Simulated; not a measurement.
## SrZrN2: do energies and stresses tell the same story?

The calculation used DFT PBE, scalar-relativistic, plane waves, PAW.

Settings: cutoff 420 eV, Γ-centred mesh 12×12×12 on the computed 4-atom cell, Gaussian smearing of 0.01 eV; no spin polarisation.

Relaxed cell: R-3m, a = 3.383 Å, b = 3.383 Å, c = 17.786 Å, α = 90.00°, β = 90.00°, γ = 120.00°, 4 atoms in the primitive cell. Whether it is the stable form of this composition wasn't checked.

Energies at zero smearing and pressures from the stress tensor, at volumes with shape and atoms relaxed:
```
V (Å³/atom) E − E(first) (meV/atom) P (GPa)
     12.930                     0.00    25.42
     13.371                   -58.71    17.47
     13.812                   -97.21    10.70
     14.253                  -118.49     4.93
     14.694                  -125.11     0.02
     15.134                  -119.25    -4.17
     15.575                  -102.74    -7.73
     16.163                   -66.89   -11.67
```

Problem. Check P = −dE/dV between neighbouring volumes, and get the bulk modulus from the pressures alone.

Solution. With 1 eV/Å³ = 160.2 GPa:
```tsv
middle V (Å³/atom)	−ΔE/ΔV (GPa)	mean P (GPa)
13.151	21.339	21.444
13.592	13.992	14.082
14.032	7.736	7.813
14.473	2.407	2.472
14.914	-2.132	-2.077
15.355	-6.000	-5.952
15.869	-9.771	-9.700
```

The two differ by 0.11 GPa at most. The mean of two end pressures misses the average over a step by about ΔV² P″/12, up to 0.11 GPa here; with that taken off 0.00 GPa remains. Around V = 14.694 Å³/atom, the two neighbours give B = −V ΔP/ΔV = 14.694 × 9.10 / 0.882 = 151.7 GPa, against B0 = 150.7 GPa from the Birch–Murnaghan fit of the energies.

Cost: 9 runs of about 5.7 core-minutes in all, on Intel Xeon 6975P-C (Granite Rapids) (shared hosts).